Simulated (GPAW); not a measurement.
Runs of GPAW 26.7.0 on Ge. Symmetry: Fd-3m, No. 227, cubic system. Conventional cell: a = 5.658 Å, b = 5.658 Å, c = 5.658 Å, α = 90.00°, β = 90.00°, γ = 90.00°. Ge (site symmetry -43m) is surrounded by 4 Ge at 2.45 Å. 

```csv
task,level,potentials or basis,cell,k mesh,cutoff (eV),smearing,response ecut,maxiter,response k mesh,response bands,kernels,gap on the mesh (eV),pressure (GPa),relaxed volume (Å³/atom)
dielectric tensor,PBEsol,"PAW data sets generated in the run's folder for this functional, pw",as given,7 × 7 × 7,450,fermi-dirac 0.001 eV,80 eV,150,21 × 21 × 21,24,["RPA"],0.04,-,-
dielectric tensor,LDA,"the program's PAW data sets (release 1.2.1) made for this functional, pw",as given,7 × 7 × 7,450,fermi-dirac 0.001 eV,80 eV,150,21 × 21 × 21,24,["RPA"],none,-,-
relaxation of cell and atoms,PBEsol+D3(BJ)+ATM,"PAW data sets generated in the run's folder for this functional, pw",relaxed,8 × 8 × 8,600,fermi-dirac 0.05 eV,-,150,-,-,-,(c),0.0,22.40
relaxation of cell and atoms,PBEsol+D3(BJ),"PAW data sets generated in the run's folder for this functional, pw",relaxed,8 × 8 × 8,600,fermi-dirac 0.05 eV,-,150,-,-,-,(b),0.0,22.34
dielectric tensor,AM05,"PAW data sets generated in the run's folder for this functional, pw",as given,7 × 7 × 7,450,fermi-dirac 0.001 eV,80 eV,150,21 × 21 × 21,24,["RPA"],0.08,-,-
dielectric tensor,PBE,"GPAW PAW data sets (gpaw-data 1.2.1), pw",as given,7 × 7 × 7,450,fermi-dirac 0.001 eV,80 eV,150,21 × 21 × 21,24,["RPA"],0.09,-,-
relaxation of cell and atoms,PBEsol+D3,"PAW data sets generated in the run's folder for this functional, pw",relaxed,8 × 8 × 8,600,fermi-dirac 0.05 eV,-,150,-,-,-,none,0.0,(a)
single point,PBE,"GPAW PAW data sets (gpaw-data 1.2.1), pw",as given,7 × 7 × 7,450,fermi-dirac 0.05 eV,-,120,-,-,-,0.09,3.9,-
```

Alike in all rows: no spin polarisation.

Problem. Fill in the values left out.

Solution. (a) 22.71; (b) 0.17; (c) 0.14.

Caveats: the long-wavelength limit can be off by a per cent or two (some runs); an odd mesh through Γ misses points on the zone boundary, where band edges often lie (some runs); the gap is small at this level, which inflates the dielectric constant (some runs); the real-space grid changes only in steps as the cell moves (some runs); pairwise dispersion overbinds metals, which lowers pressure and volume (some runs); the cutoff is short for stress and forces, so pressures can be off by a GPa or more (some runs).

A k mesh can miss the band edges, and the runs leave out spin-orbit coupling on Ge.

A gap of «none» marks a metal or a gap under the smearing width.

Time and hardware: 8 timed runs behind this (inputs of 2 atoms) needed 3.5 s to 3 min of wall time each (median 72 s), on one thread of Arm Neoverse V2 or Intel Xeon at 2.5 GHz (Skylake/Cascade Lake). Among them: PBE single point, 3.5 s; PBEsol+D3 cell relaxation, 52 s; PBEsol+D3(BJ) cell relaxation, 58 s. This isn't a like-for-like benchmark. The hosts were shared with other jobs.
